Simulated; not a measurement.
## Ga₂S₃ and a variant

Base: a structure deposited in the COD, its atoms then relaxed with PBE in this cell.

```
Ga S
1.0
     5.55350   -3.19750    0.00000
     5.55350    3.19750    0.00000
    -3.63392    0.00000    6.00742
Ga S
4 6
Direct
  0.63867 0.44424 0.12423
  0.44424 0.63867 0.62423
  0.26789 0.13225 0.11579
  0.13225 0.26789 0.61579
  0.90800 0.07650 0.98040
  0.07650 0.90800 0.48040
  0.43731 0.23967 0.50258
  0.23967 0.43731 0.00258
  0.59523 0.75881 0.00981
  0.75881 0.59523 0.50981
```

Atom numbers follow the list; atoms alike are taken as one site, whose name carries the number of the first.

Level of theory: DFT, PBE, plane waves and PAW, scalar-relativistic, 420 eV cutoff, Γ-centred 8×8×7 k-points, Fermi–Dirac smearing 0.02 eV.

**Question.** Variant: z compressed by 1 %, ions relaxed. What happens to the gradients (10²¹ V/m²)?

**Answer.** 

| site | atoms | V_zz base | η base | V_zz variant | η variant |
| --- | --- | --- | --- | --- | --- |
| Ga1 | 1, 2 | -5.40 | 0.33 | -5.42 | 0.36 |
| Ga3 | 3, 4 | -5.67 | 0.18 | -5.68 | 0.17 |
| S5 | 5, 6 | -15.42 | 0.49 | -15.45 | 0.49 |
| S7 | 7, 8 | -9.37 | 0.11 | -9.12 | 0.13 |
| S9 | 9, 10 | -9.57 | 0.04 | -9.25 | 0.02 |

The largest change of V_zz is on S9, from -9.57 to -9.25. In per cent, |V_zz| changes by 0 on Ga, -3 to 0 on S (all sites that start above 0.5).

Timing: of two timed runs behind this (inputs of 10 atoms), the shorter took 95 s of wall time and the longer 1.7 min, on 4 threads of Intel Xeon Platinum 8488C (Sapphire Rapids). Launch command: `dft run input.yaml --threads 4 --pin off --max-ram 8192MiB --backend cpu --events-out ev --progress --plain --runs-dir out`. The hosts were shared, and the program was a development build.
